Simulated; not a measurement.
## Lu₂CdSe₄: field gradients at two levels of theory

Cell: a Materials Project structure (computed, not necessarily an observed phase), taken as it stands.

Space group Fd-3m:1 (No. 227); a = 11.5411 Å.

```csv
site,Wyckoff,site symmetry,x,y,z
Lu,16c,.-3m,0.6250,0.3750,0.8750
Cd,8b,-43m,0.2500,0.2500,0.7500
Se,32e,.3m,0.3830,0.6170,0.1170
```

One atom of each set is listed; the run and its k-mesh use a cell of 14 atoms with edges of 8.16, 8.16, 8.16 Å.

First run. All values are calculated (DFT, PBE, plane waves and PAW, scalar-relativistic, 420 eV cutoff, Γ-centred 4×4×4 k-points, Fermi–Dirac smearing 0.02 eV), not measured.

| site | V_zz (10²¹ V/m²) | η |
| --- | --- | --- |
| Lu | 0.17 | 0.00 |
| Se | 13.03 | 0.00 |

Second run. The same atoms and settings, except that the functional is r2SCAN and the cutoff is 500 eV.

Q: Given the first result, estimate the second.

A: 

```tsv
site	V_zz	η	change of V_zz
Lu	0.061	0.00	-0.11
Se	12.04	0.00	-0.99
```

The largest change of V_zz is on Se, from 13.03 to 12.04. In per cent, |V_zz| changes by -8 on Se (all sites that start above 0.5). Sites without a gradient aren't listed.

Without spin–orbit coupling the gradients at and beside Lu can be off by some per cent, at some sites by more.
For the first run: With a gap of 0.6 eV on this mesh, small gradients can still move by 0.1 × 10²¹ V/m² or more as the k-mesh gets denser.

Run times: of two timed runs behind this (inputs of 14 atoms), the shorter needed 1.9 min of wall time and the longer 3.2 min, on one thread of Arm Neoverse N1. Launch command: `dft run input.yaml --threads 1 --pin off --max-ram 2560MiB --backend cpu --events-out ev --progress --plain --runs-dir out`. The hosts were shared, and the program was a development build.
